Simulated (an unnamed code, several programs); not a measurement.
An 8-atom cell of Ga2Ag2SeS3 (C2) from a materials database, relaxed with PBE in the unnamed code (plane waves, PAW): space group C2 (No. 5), monoclinic; a = 12.212 Å, b = 5.794 Å, c = 5.888 Å, β = 118.1° in the conventional setting, 22.96 Å³ an atom. Ga has 3 S at 2.32–2.33 Å and 1 Se at 2.44 Å; Ag has 3 S at 2.55–2.57 Å and 1 Se at 2.68 Å; Se has 2 Ga at 2.44 Å and 2 Ag at 2.68 Å; S has 2 Ga at 2.32–2.33 Å and 2 Ag at 2.56–2.57 Å; S has 2 Ga at 2.32 Å and 2 Ag at 2.55 Å. The cell was then scaled with its shape and fractional coordinates held, which makes it stiffer than a relaxed compression. The values are computed, spin-unpolarised, and not measurements.

| V (Å³/atom) | E (meV/atom) |
| --- | --- |
| 21.587 | 17.47 |
| 22.275 | 4.11 |
| 22.964 | 0.00 |
| 24.342 | 13.88 |

Q: Pass a cubic E = c₀ + c₁u + c₂u² + c₃u³, with u = V − 22.792 Å³, through these points.

A: c₀ = 0.24, c₁ = -2.833, c₂ = 8.639, c₃ = -0.7300 (meV and Å³).

Q: Where is the minimum, and what bulk modulus follows?

A: dE/du = 0 at u = +0.168, so V₀ = 22.96 Å³. B = V₀ d²E/dV² = 22.96 × (2c₂ + 6c₃u) = 22.96 × 16.543 = 380 meV/Å³, and 1 meV/Å³ is 0.16022 GPa: 61 GPa. A third-order Birch-Murnaghan fit to all five points gives 22.96 Å³ and 60 GPa.

Q: Predict the energy and the pressure at the withheld volume, 23.653 Å³.

A: With u = +0.861: E ≈ 3.74 meV and P = −dE/dV ≈ -1.67 GPa. The run gives 3.67 meV and, from its stress, -1.66 GPa.

Timing: 5 of the runs behind this (PBE single point; inputs of 8 atoms) took 9.3 to 10 s of wall time each (median 9.8 s), on 2 threads of Arm Neoverse V2. Launch command: `dft run input.yaml --threads 2 --pin off --max-ram 3686MiB --backend cpu --events-out ev --progress --plain --runs-dir out`. The hosts were shared, so the times are rough. The unnamed code was a development build.
